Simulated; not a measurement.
Level of theory: DFT PBE, scalar-relativistic, plane waves, PAW. Settings: cutoff 420 eV, Γ-centred meshes spaced at most about 0.3 Å⁻¹, and about 0.25 Å⁻¹ or finer for metals (2π included), Gaussian smearing. No spin polarisation in the final relaxations.

All energies are static (0 K, no zero-point motion).

Two forms of Ga2AsP were relaxed alike.

A. Space group P3m1 (No. 156), trigonal, a = 3.343 Å, c = 8.958 Å. Around Ga on its first site lie 1 Ga at 2.70 Å, 1 As at 2.77 Å and 6 Ga at 3.34 Å; Ga on its second site is surrounded by 1 Ga at 2.70 Å, 3 P at 2.82 Å, 6 Ga at 3.34 Å and 1 As at 3.49 Å; P has 3 As at 2.41 Å and 3 Ga at 2.82 Å; As is surrounded by 3 P at 2.41 Å, 1 Ga at 2.77 Å, 6 As at 3.34 Å and 1 Ga at 3.49 Å.

B. Space group P6/mmm (No. 191), hexagonal, a = 4.952 Å, c = 4.819 Å. Ga has 3 As at 2.86 Å and 3 Ga at 2.86 Å; around P lie 2 As at 2.41 Å; around As lie 2 P at 2.41 Å and 6 Ga at 2.86 Å.

Task: Which form is favoured at zero pressure, and by what margin per atom?

Result: A is lower, by 0.36 eV/atom. A has space group P3m1 (No. 156), 21.7 Å³/atom and no gap on its mesh; B has space group P6/mmm (No. 191), 25.6 Å³/atom and no gap. Counting As or P atoms around Ga (for each partner element, those within 1.25 times its shortest distance or 1.15 times the sum of covalent radii, where it is the nearest in units of that sum or under 1.3; the shortest distance is added where it is long for a bond; a slash parts the counts of unlike sites), A has Ga 1/3 from 2.8 Å and B has Ga 3 from 2.9 Å. The denser one is the lower, and pressure would at first widen the difference. Even the lower one lies +0.21 eV/atom against the reference forms of the elements (uncorrected), so neither is stable at this level. Both come from invented guesses. A third cell relaxed alike, in R3m (a Materials Project cell), lies 0.60 eV/atom below the lower of the two.

Cells relaxed within their symmetry can be saddle points.

Run times: 3 of the runs behind this (PBE cell relaxation; inputs of 4 atoms) needed 2.1 to 5.1 min of wall time each, on one thread of Intel Xeon Platinum 8259CL (Skylake/Cascade Lake). Launch command: `dft run input.yaml --threads 1 --pin off --max-ram 2560MiB --backend cpu --events-out ev --progress --plain --runs-dir out`. The hosts were shared with other jobs. The program was a development build.
